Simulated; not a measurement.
Geometry optimisation: input, command and trajectory.

```yaml
crystal:
  lattice:
    - [0.0, 3.51, 3.51]
    - [3.51, 0.0, 3.51]
    - [3.51, 3.51, 0.0]
  atoms:
    - { symbol: Cs, position: [0.0, 0.0, 0.0] }
    - { symbol: Cl, position: [0.5, 0.5, 0.5] }
basis:
  ecutwfc: 420
kpoints:
  mp_grid: { grid: [6, 6, 6] }
hamiltonian:
  xc: lda
scf:
  occupations: { method: gaussian, width: 0.02 }
output:
  forces: true
  stress: true
  eigenvalues: true
  write_density: true
  write_potential: true
  elf: true
  volumetric_format: npy
relax:
  adjacent_minimum: "off"
  f_tol: 0.005
  max_steps: 80
  cell: { stress_tol: 0.05 }
```

```bash
dft run input.yaml --threads 1 --pin off --max-ram 2560MiB --backend cpu --events-out ev --progress --plain --runs-dir out
```

Theory: DFT LDA, scalar-relativistic, plane waves, PAW.

Of 6 frames 5 are shown, positions in Å and forces in eV/Å; the SCF threshold varies from step to step. Steps run on the plane waves of an earlier cell, with a Pulay correction in the pressure. The basis is chosen afresh for the last frame, the zero of the energies, and at times for earlier ones too; energy and pressure can step there, also at an unchanged geometry. Where two frames share a geometry here, they differ by under 2 meV/atom and 0.3 GPa.

```xyz
2
Lattice="0.0000 3.5100 3.5100 3.5100 0.0000 3.5100 3.5100 3.5100 0.0000" Properties=species:S:1:pos:R:3:forces:R:3 pbc="T T T" step=1 free_energy_over_end_meV_per_atom=30.90 pressure_GPa=-1.73
Cs    0.0000    0.0000    0.0000    0.0000    0.0000    0.0000
Cl    3.5100    3.5100    3.5100    0.0000    0.0000    0.0000
2
Lattice="0.0000 3.4443 3.4443 3.4443 0.0000 3.4443 3.4443 3.4443 0.0000" Properties=species:S:1:pos:R:3:forces:R:3 pbc="T T T" step=2 free_energy_over_end_meV_per_atom=9.64 pressure_GPa=-1.09
Cs    0.0000    0.0000    0.0000    0.0000    0.0000    0.0000
Cl    3.4443    3.4443    3.4443    0.0000    0.0000    0.0000
2
Lattice="0.0000 3.3433 3.3433 3.3433 0.0000 3.3433 3.3433 3.3433 0.0000" Properties=species:S:1:pos:R:3:forces:R:3 pbc="T T T" step=3 free_energy_over_end_meV_per_atom=1.14 pressure_GPa=0.46
Cs    0.0000    0.0000    0.0000    0.0000    0.0000    0.0000
Cl    3.3433    3.3433    3.3433    0.0000    0.0000    0.0000
2
Lattice="0.0000 3.3720 3.3720 3.3720 0.0000 3.3720 3.3720 3.3720 0.0000" Properties=species:S:1:pos:R:3:forces:R:3 pbc="T T T" step=4 free_energy_over_end_meV_per_atom=-0.01 pressure_GPa=-0.06
Cs    0.0000    0.0000    0.0000    0.0000    0.0000    0.0000
Cl    3.3720    3.3720    3.3720    0.0000    0.0000    0.0000
2
Lattice="0.0000 3.3684 3.3684 3.3684 0.0000 3.3684 3.3684 3.3684 0.0000" Properties=species:S:1:pos:R:3:forces:R:3 pbc="T T T" step=6 free_energy_over_end_meV_per_atom=0.00 pressure_GPa=0.00
Cs    0.0000    0.0000    0.0000    0.0000    0.0000    0.0000
Cl    3.3684    3.3684    3.3684    0.0000    0.0000    0.0000
```

Time: 9.8 s on 1 thread of Arm Neoverse V1 (shared host), peak memory 0.32 GiB.